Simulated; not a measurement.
The system is CuPd.

```xyz
2
Lattice="1.3546 0.7821 4.2190 -1.3546 0.7821 4.2190 0.0000 -1.5641 4.2190" Properties=species:S:1:pos:R:3 pbc="T T T"
Pd    0.0000    0.0000    6.3284
Cu    0.0000    0.0000    0.0000
```

The cell comes from a database or a generator and needn't be the stable form of this composition.

```yaml
Program: an electronic-structure code
Task: relaxation of cell and atoms
Functional: r2SCAN
Dispersion: D3(BJ)
Potentials_or_basis: built-in PAW
Cutoff: "500 eV (not typed: the program's choice for these potentials)"
k_mesh: 11 × 11 × 11
Occupations: fermi-dirac, width 0.05 eV
Spin: no spin polarisation
```

At the start: volume 13.41 Å³/atom.

Where does the relaxation end?

It ends after 5 steps and the volume is 13.09 Å³/atom (-2.4 %); space group R-3m (No. 166, to 0.05 Å).

The path:
| step | energy change (eV) | largest force (eV/Å) | volume (Å³) |
| --- | --- | --- | --- |
| 1 | 0.0000 | 0.0000 | 26.82 |
| 2 | -0.0092 | 0.0000 | 26.14 |
| 3 | -0.0092 | 0.0000 | 26.19 |
| 4 | -0.0093 | 0.0000 | 26.18 |
| 5 | -0.0085 | 0.0000 | 26.18 |

Final structure:
```
CELL_PARAMETERS angstrom
1.34322 0.77551 4.18925
-1.34322 0.77551 4.18925
0.00000 -1.55102 4.18925
ATOMIC_POSITIONS crystal
Pd 0.50000 0.50000 0.50000
Cu 0.00000 0.00000 0.00000
```

Caveat: the plane-wave basis is chosen anew once the cell has moved, so the energies of steps on either side of that aren't comparable; pairwise dispersion overbinds metals, which lowers pressure and volume; the PAW data sets come from PBE, with cores solved anew for the run's functional, which leaves a small shift of forces and pressure; the dispersion damping was fitted for another functional or another form of the correction.

Cost: the r2SCAN+D3(BJ) cell relaxation behind this (2 atoms in its input) took 35 s of wall time on 2 threads of Arm Neoverse V1, with a peak memory of 0.47 GiB. The command was `dft run input.yaml --threads 2 --pin off --max-ram 5632MiB --backend cpu --events-out ev --progress --plain --runs-dir out`. The host was shared with other jobs. The program was a development build.
